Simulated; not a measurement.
## How much do the gradients of Na2S with an Na vacancy depend on the method?

Cell: a supercell of Na2S (antifluorite type, Fm-3m) built from a Materials Project structure (computed, not necessarily an observed phase), with the ions relaxed around the defect (PBE).

Space group F-43m (No. 216); a = 12.9966 Å.

```
site  Wyckoff  site symmetry       x       y       z
 Na1      24g           2.mm  0.7500  0.0022  0.7500
 Na7       4b           -43m  0.0000  0.5000  0.0000
 Na8       4d           -43m  0.7500  0.7500  0.7500
 Na9      24f           2.mm  0.0000  0.7659  0.0000
Na15       4c           -43m  0.2500  0.2500  0.2500
 S16      16e            .3m  0.3710  0.1290  0.3710
 S19      16e            .3m  0.8747  0.8747  0.6253
```

One atom of each set is listed; the run and its k-mesh use a cell of 23 atoms with edges of 9.19, 9.19, 9.19 Å.

First run. Computed with an electronic-structure code: DFT, PBE, plane waves and PAW, scalar-relativistic, 420 eV cutoff, Γ-centred 3×3×3 k-points, Fermi–Dirac smearing 0.01 eV, cell charge -1.

```csv
site,V_zz (10²¹ V/m²),η
Na1,0.20,0.44
Na9,-0.73,0.94
S16,-1.90,0.00
S19,-0.35,0.00
```

Second run. The same atoms and settings, except that the functional is r2SCAN and the cutoff is 500 eV.

Question: Given the first result, estimate the second.

Answer: 

```
site   V_zz     η  change of V_zz
 Na1   0.20  0.41            0.00
 Na9  -0.76  0.95           -0.03
 S16  -1.62  0.00           +0.28
 S19  -0.37  0.00           -0.02
```

The largest change of V_zz is on S16, from -1.90 to -1.62. In per cent, |V_zz| changes by +4 on Na, -15 on S (all sites that start above 0.5). Sites without a gradient aren't listed.

The defect repeats with the cell of 23 atoms, so it feels its images: sites between two images don't show the values beside a lone defect, and zeros or small values of η there can come from the images' arrangement. A uniform background compensates the cell's charge.

Cost: of two timed runs behind this (inputs of 23 atoms), the shorter took 79 s of wall time and the longer 81 s, on one thread of Arm Neoverse V1. Launch command: `dft run input.yaml --threads 1 --pin off --max-ram 3072MiB --backend cpu --events-out ev --progress --plain --runs-dir out`. The hosts were shared, and the program was a development build.
